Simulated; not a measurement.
A (111) slab of Cu (Fm-3m (No. 225)), 6 planes, outer planes Cu (top) and Cu (bottom), with 6 atoms (Cu6) in a surface cell of A = 5.705 Å², as cut from the bulk:

```xyz
6
Lattice="2.5666 0.0000 0.0000 -1.2833 2.2228 0.0000 0.0000 0.0000 25.4782" Properties=species:S:1:pos:R:3 pbc="T T T"
Cu    1.2833    0.7409    7.5000
Cu    0.0000    1.4818    9.5956
Cu    0.0000    0.0000   11.6913
Cu    1.2833    0.7409   13.7869
Cu    0.0000    1.4818   15.8825
Cu    0.0000    0.0000   17.9782
```

All numbers below come from an electronic-structure code, DFT PBE, scalar-relativistic, plane waves, PAW. Settings: cutoff 420 eV, Γ-centred mesh 15×15×1 on the computed 6-atom cell, Gaussian smearing of 0.10 eV; no spin polarisation. The cell repeats along c with a dipole correction in the vacuum.

Against the same 6 atoms in the bulk, the slab as cut lies 0.961 eV higher and the relaxed slab 0.959 eV higher.

Q: Work out the surface energy before and after relaxation.

A: The slab has two faces, so γ = (E_slab − N·E_bulk)/(2A), the mean of both. As cut: 0.961/(2 × 5.705) = 0.0842 eV/Å², and 1 eV/Å² = 16.02 J/m², so γ = 1.35 J/m². Relaxed: 0.959/(2 × 5.705) = 0.0840 eV/Å² = 1.35 J/m². Relaxation recovers 0.2 % of the cost of cutting.

Q: A cut through this plane breaks about 3 nearest-neighbour bonds a surface cell. What does each broken bond cost, before relaxation?

A: One cut makes two faces and costs 2γA = 0.961 eV, shared by 3 bonds: 0.32 eV a bond. In a metal this is less than the cohesive energy a bond, since the bonds that remain at the surface strengthen.

Q: What is the ideal work of this cut, per area?

A: Griffith's ideal work is 2γ: 2.70 J/m² if the new faces stay rigid, 2.69 J/m² if they relax. One thickness was run, 6 planes, so γ can still shift with it.

Cutting copper along (111) costs 1.35 J/m² per face, and almost all of that is the electronic cost of lost coordination, since relaxation returns only 0.2 % of it. This fits a close-packed face: each surface atom keeps all its in-plane neighbours, and the electron density is already smooth, so little force drives the outer plane inwards. The small energy gain suggests slight displacements. The 0.32 eV per broken bond is not a transferable pair energy, because metallic cohesion grows less than linearly with coordination, and the first bonds lost are therefore the cheapest.

The surface energy lies below the values usually derived from experiment for copper. PBE is the probable main cause, as it tends to underestimate metal surface energies, partly because it misses long-range correlation. The ideal work of 2.69 J/m² is likewise a thermodynamic reference for clean separation, not a measure of copper's toughness, which is dominated by plastic work from dislocations.

Run times: 5 of the runs behind this needed 4.4 s to 3.8 min of wall time each (median 23 s), on one thread of AMD EPYC 9R45 (Zen 5) or Intel Xeon at 2.5 GHz (Skylake/Cascade Lake), where recorded. For example: PBE cell relaxation, 4.4 s; PBE single point (2 runs), 23 to 75 s each; PBE relaxation (6 atoms), 3.8 min. Launch command of the longest: `dft run input.yaml --threads 1 --pin off --max-ram 2560MiB --backend cpu --events-out ev --progress --plain --runs-dir out`. This isn't a like-for-like benchmark. Some hosts were shared with other jobs. The program was a development build.
